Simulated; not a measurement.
A plane-wave DFT run (scalar-relativistic PAW potentials unless the input names others): input and command.

```yaml
crystal:
  lattice:
    - [2.52517926, 0.0, 0.0]
    - [0.0, 2.52517926, 0.00631295]
    - [0.0, 0.00631295, 2.52517926]
  atoms:
    - { symbol: Ti, position: [0.0, 0.0, 0.0] }
    - { symbol: Al, position: [0.5, 0.5, 0.5] }
basis:
  ecutwfc: 420
kpoints:
  mp_grid: { grid: [20, 20, 20] }
hamiltonian:
  xc: pbesol
scf:
  occupations: { method: gaussian, width: 0.15 }
  max_iter: 60
output:
  forces: true
  eigenvalues: true
  stress: true
```

```bash
dft run input.yaml --threads 1 --pin off --max-ram 2560MiB --backend cpu --events-out ev --progress --plain --runs-dir out
```

Abridged log:
```
Basis set: ecut = 420 eV, 305 PW (Γ), exchange–correlation on 36×36×36 points (8 copies of the dense FFT grid, shifted against one another)
Bands: 12, of which v1, the nominal top of the filled ones, is band 8 counted from 1 (7 counted from 0)
Symmetry: 8 space group operations
k-points: 1221 of 8000
SCF iter   1: F=—  HF=-2991.289765 eV  |F-HF|=—  |Δ(HF+E_count)|=         —  Δρ=4.83e-2  dr2=3.58e-1  ethr=1.77e-3  ⟨swp⟩=5.1  Hψ=78368  notcnv=0
SCF iter   2: F=—  HF=-2991.227656 eV  |F-HF|=—  |Δ(HF+E_count)|=   6.21e-2  Δρ=3.15e-2  dr2=1.69e-1  ethr=1.77e-3  ⟨swp⟩=2.0  Hψ=26886  notcnv=0  defer=177
SCF iter   3: F=—  HF=-2991.172263 eV  |F-HF|=—  |Δ(HF+E_count)|=   5.54e-2  Δρ=2.24e-3  dr2=1.82e-4  ethr=1.12e-3  ⟨swp⟩=2.3  Hψ=24592  notcnv=0  defer=178
SCF iter   4: F=—  HF=-2991.172325 eV  |F-HF|=—  |Δ(HF+E_count)|=   6.26e-5  Δρ=1.22e-4  dr2=6.07e-7  ethr=1.21e-6  ⟨swp⟩=2.6  Hψ=28927  notcnv=0  defer=226
SCF iter   5: F=—  HF=-2991.172173 eV  |F-HF|=—  |Δ(HF+E_count)|=   1.52e-4  Δρ=1.49e-5  dr2=2.30e-8  ethr=6.67e-10  ⟨swp⟩=4.9  Hψ=73651  notcnv=0
SCF iter   6: F=-2991.172173 eV  HF=-2991.172173 eV  |F-HF|=5.21e-10  |Δ(HF+E_count)|=   8.29e-9  Δρ=2.69e-6  dr2=6.54e-10  ethr=1.54e-10  ⟨swp⟩=2.2  Hψ=48623  notcnv=0
SCF 1 converged in 6 iterations: F = -2991.172173 eV  dr2 = 6.54e-10
SCF converged after 6 iterations
Free energy (F): -2991.172173 eV
Harris-Foulkes:  -2991.172173 eV  (|F-HF|=5.21e-10)
Internal energy: -2991.157875 eV  (E = F + TS)
E sigma→0 (E₀):  -2991.165024 eV
Entropy (-TS):   -0.014298 eV (-7.149 meV/atom)
Fermi energy:    23.508175 eV
--- Forces (eV/Å), atoms counted from 1 ---
  atom   1  Ti     0.00000000     0.00000000     0.00000000
  atom   2  Al     0.00000000     0.00000000     0.00000000
--- Stress (GPa, compression-positive) ---
      274.881119       0.000000       0.000000
        0.000000     274.850863      -1.469333
        0.000000      -1.469333     274.850863
  P = ⅓ Tr σ = 274.8609 GPa (2748.609 kbar)
```

Problem. The run was meant for a cell not far from equilibrium. What should be changed?

Solution. The fault is a lattice far too small (lattice vectors times 0.800). Setting it back cures it. The run converged all the same, with an energy at zero smearing 3.9 eV/atom above the reference's, pressure 274.86 GPa, largest force 0.000 eV/Å, no gap on the mesh, so convergence alone doesn't show that an input is right. A reference run of the cell with lattice vectors 3.1565 0.0000 0.0000; 0.0000 3.1565 0.0079; 0.0000 0.0079 3.1565 Å and the atoms in their places converged with pressure 0.02 GPa, largest force 0.000 eV/Å, no gap on the mesh.

It took 7.8 s on 1 thread of AMD EPYC 9R45 96-Core Processor (Zen 5), on a shared host, peak memory 0.58 GiB.